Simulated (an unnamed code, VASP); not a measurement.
## EuS in VASP and in the unnamed code

```
CELL_PARAMETERS angstrom
0.00000 2.97850 2.97850
2.97850 0.00000 2.97850
2.97850 2.97850 0.00000
ATOMIC_POSITIONS crystal
Eu 0.00000 0.00000 0.00000
S 0.50000 0.50000 0.50000
```

Alike in both runs: task single point; functional PBE; k mesh 8 × 8 × 8; occupations gaussian, width 0.028 eV; collinear spin, ferromagnetic start.

|  | VASP | unnamed code |
| --- | --- | --- |
| version | VASP 6.6.1 | unnamed code |
| potentials or method | VASP PAW PBE potentials, release 64 (Eu, S) | unnamed-code PAW |
| plane-wave cutoff (eV) | 520 | 420 |
| valence electrons in the cell | 23 | 23 |

```tsv
	VASP	unnamed code	unnamed code less VASP
gap on the k mesh at the Fermi level (eV)	none	none	-
pressure (GPa)	-2.8	-2.5	+0.31
net moment per atom (μB)	3.49	3.49	0.000
size of the moment on the site where the two differ most (μB)	6.59	6.76	+0.171
```

Site moments also hang on the region over which each program counts them. A gap of «none» marks a metal or a gap that the smearing closes.

Caveats: spin-orbit coupling is left out, which moves the levels of the heavy elements; a cell with one magnetic atom can't hold antiferromagnetic order, which such compounds often take; without U or exact exchange the f levels are misplaced, which can close gaps and shift moments and volumes. The state reached can hang on the start; a lower one may exist. With open d or f shells a metallic result of PBE can be an artefact of self-interaction; +U or a hybrid may open a gap.

Run times:

|  | VASP | unnamed code |
| --- | --- | --- |
| wall time | not given | 3.2 s |
| run on | 1 core | 2 threads |
| processor | Intel Xeon Platinum 8488C (Sapphire Rapids) | Arm Neoverse V2 |
| launch command | `mpirun -np 1 vasp_std > vasp.out` | `dft run input.yaml --threads 2 --pin off --max-ram 5632MiB --backend cpu --events-out ev --progress --plain --runs-dir out` |

Each run was timed once on a host shared with other jobs, which can slow it. A run may also have computed things that aren't shown. The unnamed code was a development build. These times show the scale of the cost.
